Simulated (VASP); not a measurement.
Crystal: GaSe.

```
Ga Se
1.0
     1.88709    1.08951    8.70470
    -1.88709    1.08951    8.70470
     0.00000   -2.17902    8.70470
Ga Se
2 2
Direct
  0.95319 0.95319 0.95319
  0.04646 0.04646 0.04646
  0.24233 0.24233 0.24233
  0.42403 0.42403 0.42403
```

Measurements of this composition are mostly on another form, of space group No. 187.

| Quantity | Value |
| --- | --- |
| Program | VASP 6.6.1 |
| Task | relaxation of cell and atoms |
| Functional | PBE |
| Potentials or basis | VASP PAW PBE potentials, release 64 (Ga, Se) |
| Cutoff | 300 eV |
| k mesh | 5 × 5 × 4 |
| Occupations | gaussian, width 0.03 eV |
| Spin | no spin polarisation |

At the start: pressure 2.3 GPa; volume 26.85 Å³/atom.

How do energy, volume and symmetry change on relaxing?

Over 8 steps the energy falls by 8.4 meV/atom and the volume is 27.93 Å³/atom (+4.1 %); space group R3m (No. 160, to 0.05 Å).

Step by step:
| step | energy change (eV) | largest force (eV/Å) | pressure (GPa) | volume (Å³) |
| --- | --- | --- | --- | --- |
| 1 | 0.0000 | 0.3701 | 2.35 | 107.38 |
| 2 | -0.0220 | 0.2870 | -1.04 | 113.61 |
| 3 | -0.0322 | 0.1418 | 0.09 | 111.29 |
| 4 | -0.0334 | 0.0171 | 0.02 | 111.67 |
| 5 | -0.0334 | 0.0177 | 0.01 | 111.66 |
| 6 | -0.0334 | 0.0182 | 0.01 | 111.65 |
| 7 | -0.0334 | 0.0121 | 0.02 | 111.69 |
| 8 | -0.0334 | 0.0049 | 0.02 | 111.74 |

Final structure:
```cif
data_structure
_symmetry_space_group_name_H-M 'P 1'
_symmetry_Int_Tables_number 1
_cell_length_a 9.0916
_cell_length_b 9.0916
_cell_length_c 9.0916
_cell_angle_alpha 24.286
_cell_angle_beta 24.286
_cell_angle_gamma 24.286
_cell_volume 111.74
loop_
_atom_site_label
_atom_site_type_symbol
_atom_site_fract_x
_atom_site_fract_y
_atom_site_fract_z
_atom_site_occupancy
Ga1 Ga 0.95312 0.95312 0.95312 1
Ga2 Ga 0.04654 0.04654 0.04654 1
Se1 Se 0.24202 0.24202 0.24202 1
Se2 Se 0.42431 0.42431 0.42431 1
```

Caveat: the k mesh is coarse (spacing up to 0.48 Å⁻¹), so the values aren't converged.

Timing: the PBE cell relaxation behind this (4 atoms in its input) took 6.6 min of wall time on one MPI rank of Intel Xeon Platinum 8259CL (Skylake/Cascade Lake). Launch command: `mpirun -np 1 vasp_std > vasp.out`. The host was shared with other jobs, which can slow a run.
